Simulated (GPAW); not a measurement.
Input of a GPAW 26.7.0 run:

run.py

```python
from ase import Atoms
from ase.dft.bandgap import bandgap
from ase.io import write
from ase.units import GPa
from ase.parallel import parprint
from gpaw import GPAW, PW

atoms = Atoms(['Pt', 'Pd'],
              cell=[[1.3834012978, 0.7987071117, 4.5603668681],
                    [-1.3834012978, 0.7987071117, 4.5603668681],
                    [0.0, -1.5974142234, 4.5603668681]],
              scaled_positions=[[0.501491, 0.499101, 0.504946],
                                [-0.012713, 0.01005, 0.003389]],
              pbc=True)

calc = GPAW(mode=PW(600),
            xc='PBE',
            kpts={'size': (11, 11, 11), 'gamma': True},
            occupations={'name': 'fermi-dirac', 'width': 0.05},
            nbands=29,
            convergence={'density': 1e-05, 'energy': 1e-05},
            maxiter=150,
            txt='gpaw.txt')
atoms.calc = calc
energy = atoms.get_potential_energy()
forces = atoms.get_forces()
stress = atoms.get_stress()
calc.write('gs.gpw')
write('result.traj', atoms)
parprint(f'Energy: {energy:.6f} eV')
parprint('Forces (eV/A):')
parprint(forces.round(4))
parprint('Stress (GPa):', (stress / GPa).round(3))
parprint('Fermi level:', round(calc.get_fermi_level(), 4), 'eV')
parprint(f'Gap: {bandgap(calc)[0]:.4f} eV, direct: {bandgap(calc, direct=True)[0]:.4f} eV')
```

Potentials or basis: GPAW PAW data sets (gpaw-data 1.2.1), pw.

Command:

```sh
$ OMP_NUM_THREADS=1 mpirun -n 4 gpaw python run.py
```

(1) Predict the band gap on the k mesh.

(2) Predict the largest force.

(3) What does it give for the pressure?

Answers

(1) none (metal or under the smearing width).

(2) 0.268 eV/Å.

(3) 4.4 GPa.

Caveat: the program warned that so skewed a cell can give wrong results.

The PBE single point behind this (2 atoms in its input) took 3.2 min (wall time) on 4 MPI ranks of Arm Neoverse V2. The host was shared with other jobs, which can slow a run.
